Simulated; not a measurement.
Ba₇Cl₂F₁₂, one structure, two calculations

Cell: a computed structure from the Materials Project (it need not be an observed phase), atoms as given.

Space group P-6 (No. 174); a = 10.6844, c = 4.1829 Å, γ = 120.00°.

| site | Wyckoff | site symmetry | x | y | z |
| --- | --- | --- | --- | --- | --- |
| Ba1 | 3k | m.. | 0.6214 | 0.5531 | 0.5000 |
| Ba4 | 3j | m.. | 0.7430 | 0.9663 | 0.0000 |
| Ba7 | 1c | -6.. | 0.3333 | 0.6667 | 0.0000 |
| Cl8 | 1b | -6.. | 0.0000 | 0.0000 | 0.5000 |
| Cl9 | 1e | -6.. | 0.6667 | 0.3333 | 0.0000 |
| F10 | 3k | m.. | 0.3829 | 0.2796 | 0.5000 |
| F13 | 3k | m.. | 0.5488 | 0.7647 | 0.5000 |
| F16 | 3j | m.. | 0.7640 | 0.7290 | 0.0000 |
| F19 | 3j | m.. | 0.4545 | 0.5108 | 0.0000 |

One atom of each set is listed.

First run. Computed with an electronic-structure code: DFT, PBE, plane waves and PAW, scalar-relativistic, 420 eV cutoff, Γ-centred 3×3×5 k-points, Fermi–Dirac smearing 0.02 eV.

| site | V_zz (10²¹ V/m²) | η |
| --- | --- | --- |
| Ba1 | 6.77 | 0.32 |
| Ba4 | -6.66 | 0.23 |
| Ba7 | 7.04 | 0.00 |
| Cl8 | 0.93 | 0.00 |
| Cl9 | 1.26 | 0.00 |
| F10 | 0.77 | 0.05 |
| F13 | -1.56 | 0.01 |
| F16 | 0.45 | 0.28 |
| F19 | 0.77 | 0.17 |

Second run. The same atoms and settings, except that the functional is r2SCAN and the cutoff is 500 eV.

(1) Given the first result, estimate the second.

Results:

(1) 

```csv
site,V_zz,η,change of V_zz
Ba1,7.01,0.28,+0.24
Ba4,-6.93,0.22,-0.27
Ba7,7.42,0.00,+0.38
Cl8,0.74,0.00,-0.19
Cl9,1.07,0.00,-0.19
F10,0.77,0.10,0.00
F13,-1.53,0.08,+0.03
F16,0.41,0.12,-0.04
F19,0.66,0.21,-0.11
```

The largest change of V_zz is on Ba7, from 7.04 to 7.42. In per cent, |V_zz| changes by +4 to +5 on Ba, -21 to -15 on Cl, -14 to -1 on F (all sites that start above 0.5). Where |V_zz| stays above 0.1, η moves most on F16, from 0.28 to 0.12.

Without spin–orbit coupling (the program notes it for Ba) the gradients can shift by some per cent, and by up to a factor of two, as the program warns.

Run times: of two timed runs behind this (inputs of 21 atoms), the shorter took 62 s of wall time and the longer 2.1 min, on one thread of Arm Neoverse V2. Launch command: `dft run input.yaml --threads 1 --pin off --max-ram 2560MiB --backend cpu --events-out ev --progress --plain --runs-dir out`. The hosts were shared, and the program was a development build.
